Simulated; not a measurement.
Runs of the program on MnS. It takes space group Fm-3m (No. 225, cubic). Conventional cell: a = 5.209 Å, b = 5.209 Å, c = 5.209 Å, α = 90.00°, β = 90.00°, γ = 90.00°. Mn (site symmetry m-3m) is surrounded by 6 S at 2.60 Å. Around S (site symmetry m-3m) lie 6 Mn at 2.60 Å.

```tsv
task	level	cutoff (eV)	pressure (GPa)	moment (μB)
band structure	LDA	217	-11.6	(b)
band structure	PBEsol	217	-7.3	4.69
band structure	PBE	217	(a)	4.71
band structure	r2SCAN	217	(c)	4.98
```

Alike in all rows: potentials or basis all-electron LAPW, scalar-relativistic; spin collinear, ferromagnetic start; cell as given; k mesh 9 × 9 × 9; smearing fermi-dirac 0.05 eV; basis error allowed 0.001 eV/atom.

Estimate the missing entries.

(a) -2.9; (b) 4.57; (c) 0.5.

Caveats: a cell with one magnetic atom can't hold antiferromagnetic order, which such compounds often take.

Run times: 4 timed runs behind this (inputs of 2 atoms) took 13 to 26 s of wall time each, on 2 threads of Arm Neoverse V2. The hosts were shared with other jobs. The program was a development build.
